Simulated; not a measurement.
A run of the program is set up as follows.

File input.yaml:

```yaml
crystal:
  lattice:
    - [4.01245, 0.0, 0.0]
    - [0.0, 4.01245, 0.0]
    - [0.0, 0.0, 4.01245]
  atoms:
    - { symbol: Sc, position: [0.0, 0.0, 0.0] }
    - { symbol: F, position: [0.0, 0.0, 0.5] }
    - { symbol: F, position: [0.0, 0.5, 0.0] }
    - { symbol: F, position: [0.5, 0.0, 0.0] }
hamiltonian:
  xc: r2scan
  pseudopotentials: { kind: paw }
  hubbard: { sites: [{ species: Sc, l: d, u_eff: 8.0 }] }
kpoints:
  mp_grid: { grid: [7, 7, 7] }
scf:
  occupations: { method: fermi_dirac, width: 0.05 }
  n_extra_bands: 10
output:
  forces: true
  stress: true
  eigenvalues: true
  dos: { projected: true, de: 0.05, nscf_kmesh: { grid: [11, 11, 11] } }
```

Potentials or basis: built-in PAW.

The run is started by

```sh
$ dft run input.yaml --threads 2 --pin off --max-ram 5632MiB --backend cpu --events-out ev --progress --plain --runs-dir out
```

What does it give for the pressure?

8.0 GPa.

Predict the band gap on the k mesh.

8.33 eV, indirect (least direct gap 8.87 eV).

Eigenvalues of the final occupation matrices:
| site | spin | trace | eigenvalues |
| --- | --- | --- | --- |
| site 1 | 1 | 0.45 | 0.06 0.06 0.06 0.14 0.14 |

Caveat: odd divisions of the mesh miss points on the zone boundary, where band edges often lie, so the gap on the mesh can be too wide; the PAW data sets come from PBE, with cores solved anew for the run's functional, which leaves a small shift of forces and pressure; the density of states is complete only up to the lowest level of the last band computed. A k mesh can miss the band edges.

Time and hardware: the run behind this (4 atoms in its input) needed 6.2 s of wall time on 2 threads of Arm Neoverse V1, with a peak memory of 0.46 GiB. The host was shared, and the program was a development build.
